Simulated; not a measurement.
Input file:

```yaml
crystal:
  lattice:
    - [4.1632991605, -0.0853572133, 0.1280141446]
    - [-0.0563056815, 2.818515433, 0.08578824]
    - [-0.1272593455, 0.1493002456, 4.6123086133]
  atoms:
    - { symbol: Mg, position: [0.4910344324, 0.5163134248, 0.4773586347] }
    - { symbol: Si, position: [0.0206025533, -0.0360259168, -0.0071867943] }
    - { symbol: H, position: [0.9798080038, 0.0206846533, 0.5174316829] }
    - { symbol: H, position: [0.4329221615, 0.4996328168, 0.9793048977] }
    - { symbol: O, position: [0.2241813822, 0.0500907817, 0.3338907837] }
    - { symbol: O, position: [0.2476104298, 0.4252205197, 0.851325736] }
    - { symbol: O, position: [0.8016323173, 0.0561755318, 0.654592152] }
    - { symbol: O, position: [0.7937064128, 0.4679081888, 0.0930819072] }
basis:
  ecutwfc: 420
kpoints:
  mp_grid: { grid: [6, 8, 6] }
hamiltonian:
  xc: pbe
scf:
  occupations: { method: gaussian, width: 0.02 }
output:
  forces: true
  stress: true
  eigenvalues: true
  populations: true
```

Run as
```bash
dft run input.yaml --threads 1 --pin off --max-ram 2560MiB --backend cpu --events-out ev --progress --plain --runs-dir out
```

All numbers below come from an electronic-structure code, DFT PBE, scalar-relativistic, plane waves, PAW.

Abridged output:

```
Pseudopotentials: kind: paw
Pseudopotential: Mg, paw, valence charge 10, recommended cutoff 420 eV (normal)
Pseudopotential: Si, paw, valence charge 4, recommended cutoff 420 eV (normal)
Pseudopotential: H, paw, valence charge 1, recommended cutoff 420 eV (normal)
Pseudopotential: O, paw, valence charge 6, recommended cutoff 420 eV (normal)
Functional definition: PBE
Crystal: 8 atoms, lattice volume = 54.093 Å³
Basis set: ecut = 420 eV, 1063 PW (Γ), exchange–correlation on 60×40×64 points (8 copies of the dense FFT grid, shifted against one another)
Bands: 28, of which v1, the nominal top of the filled ones, is band 20 counted from 1 (19 counted from 0)
Symmetry: 1 space group operations
Space group: P1 (ITA 1), of the structure as read, at distance tolerance 3.8e-5 Å
k-points: 148 of 288 (time reversal used)
Initial density: superposition of atomic densities (neutral atoms: chi_scale 0, normalization atom), corrected by the library's trained network
Initial wavefunctions: pseudopotential atomic-orbital guess
Functional: x = pbe(κ = 0.804, μ = 0.21951497), c = pbe(β = 0.06672455)
SCF iter   1: F=—  HF=-4865.126297 eV  |F-HF|=—  |Δ(HF+E_count)|=         —  Δρ=4.83e-3  dr2=8.20e-3  ethr=1.77e-3  ⟨swp⟩=6.0  Hψ=20828  notcnv=0
SCF iter   2: F=—  HF=-4865.124943 eV  |F-HF|=—  |Δ(HF+E_count)|=   1.35e-3  Δρ=2.02e-3  dr2=9.23e-4  ethr=2.05e-5  ⟨swp⟩=3.0  Hψ=8869  notcnv=0  defer=436
SCF iter   3: F=—  HF=-4865.125359 eV  |F-HF|=—  |Δ(HF+E_count)|=   4.16e-4  Δρ=5.69e-4  dr2=7.07e-5  ethr=2.31e-6  ⟨swp⟩=2.7  Hψ=6770  notcnv=0  defer=436
SCF iter   4: F=—  HF=-4865.125369 eV  |F-HF|=—  |Δ(HF+E_count)|=   1.03e-5  Δρ=8.98e-5  dr2=1.36e-6  ethr=1.77e-7  ⟨swp⟩=2.0  Hψ=5584  notcnv=0  defer=436
SCF iter   5: F=-4865.125372 eV  HF=-4865.125372 eV  |F-HF|=2.08e-8  |Δ(HF+E_count)|=   2.22e-6  Δρ=1.73e-5  dr2=7.65e-8  ethr=3.39e-9  ⟨swp⟩=2.0  Hψ=6668  notcnv=0  defer=436
SCF iter   6: F=-4865.125372 eV  HF=-4865.125372 eV  |F-HF|=1.25e-10  |Δ(HF+E_count)|=   3.91e-8  Δρ=3.76e-6  dr2=4.53e-9  ethr=1.91e-10  ⟨swp⟩=7.4  Hψ=20109  notcnv=0
SCF 1 converged in 6 iterations: F = -4865.125372 eV  dr2 = 4.53e-9
SCF converged after 6 iterations
Free energy (F): -4865.125372 eV
Harris-Foulkes:  -4865.125372 eV  (|F-HF|=1.25e-10)
Internal energy: -4865.125372 eV  (E = F + TS)
E sigma→0 (E₀):  -4865.125372 eV
Fermi energy:    10.674328 eV
--- Per-component energies (eV) ---
  E_band       = -285.930240
  E_kinetic    = 877.969021
  E_local      = -2737.527324  (includes V_loc(G=0)·N_el)
  E_nonlocal   = 314.411523
  E_hartree    = 965.977675
  E_xc         = -405.883527
  E_vxc        = -495.999427  (∫ρ·V_xc dr)
  E_paw        = -1441.327621  (= ΣΔE_a)
  E_vpaw       = -176.747273  (= ΣTr[D̂ρ^β])
  E_aug_tail   = 0.007811  (compensation charges beyond the density's cutoff)
  E_ewald      = -2438.752930
  E_smearing   =  0.000000  (= −TS)
--- Forces (eV/Å), atoms counted from 1 ---
  atom   1  Mg     1.82121532     1.06160219    -0.03934012
  atom   2  Si    -3.52072353     0.38020959     1.76194568
  atom   3  H      0.98415556     0.05846803    -1.49499155
  atom   4  H      1.84407833    -0.81123921     0.22711669
  atom   5  O      0.71459058    -2.93851178    -3.08602378
  atom   6  O      2.54614534     2.96209842    -1.13452837
  atom   7  O     -2.13517170    -1.47480142     1.88511523
  atom   8  O     -2.25426869     0.76217451     1.88071420
--- Stress (GPa, compression-positive) ---
       43.350812       6.775885     -18.914847
        6.775885      16.963506      -6.880450
      -18.914848      -6.880449      29.141234
  P = ⅓ Tr σ = 29.8185 GPa (298.185 kbar)
--- Band table (eV; the first three rows and the last of 148) ---
  k-point 0: bands = ["-63.8322", "-30.6417", "-30.5729", "-30.5505", "-13.7455", "-10.5170", "-9.2280", "-8.3700", "-1.0195", "1.2061", "2.0592", "3.1872", "4.3235", "5.2372", "5.2998", "6.1905", "7.7068", "7.8326", "8.2101", "8.2404", "12.9801", "15.7982", "17.3640", "19.1013", "20.7143", "20.8862", "22.0147", "22.9745"]
  k-point 1: bands = ["-63.8322", "-30.6418", "-30.5729", "-30.5505", "-13.6988", "-10.5623", "-9.4318", "-8.1954", "-0.9860", "1.3487", "2.2087", "3.2156", "4.0825", "5.1799", "5.3910", "6.2033", "7.4657", "7.7274", "8.0805", "8.2810", "13.3022", "15.9626", "17.4655", "19.1163", "20.4511", "21.3709", "21.8334", "22.8389"]
  k-point 2: bands = ["-63.8322", "-30.6421", "-30.5730", "-30.5505", "-13.5974", "-10.6899", "-9.6797", "-7.9786", "-0.9145", "1.6990", "2.4845", "3.2805", "3.8285", "4.8954", "5.3695", "6.3681", "6.8245", "7.4994", "8.1049", "8.2922", "13.9142", "16.2364", "17.7256", "19.1227", "20.3375", "21.4241", "21.9924", "22.4225"]
  k-point 147: bands = ["-63.8259", "-30.6513", "-30.6299", "-30.5460", "-12.4208", "-10.1869", "-9.3149", "-8.2479", "-1.3339", "0.5609", "0.9212", "2.0334", "3.7919", "4.6780", "5.6533", "5.8770", "6.2005", "6.6276", "7.5797", "7.9606", "15.9477", "17.3512", "18.6674", "19.2269", "20.2439", "20.4889", "21.8662", "22.4629"]
--- Löwdin populations: 8 sites ---
  site symbol q [e]
     0     Mg      8.3971
     1     Si      2.4032
     2      H      0.6567
     3      H      0.6477
     4      O      7.0370
     5      O      6.7207
     6      O      6.9153
     7      O      6.8415
  spilling = 0.009520 (of n_electrons = 40.000000)
```

The calculation finished and met its thresholds.

The run took 24 s on 1 thread of Intel(R) Xeon(R) Platinum 8259CL CPU @ 2.50GHz (Skylake/Cascade Lake), with other jobs on the host, peak memory 0.6 GiB.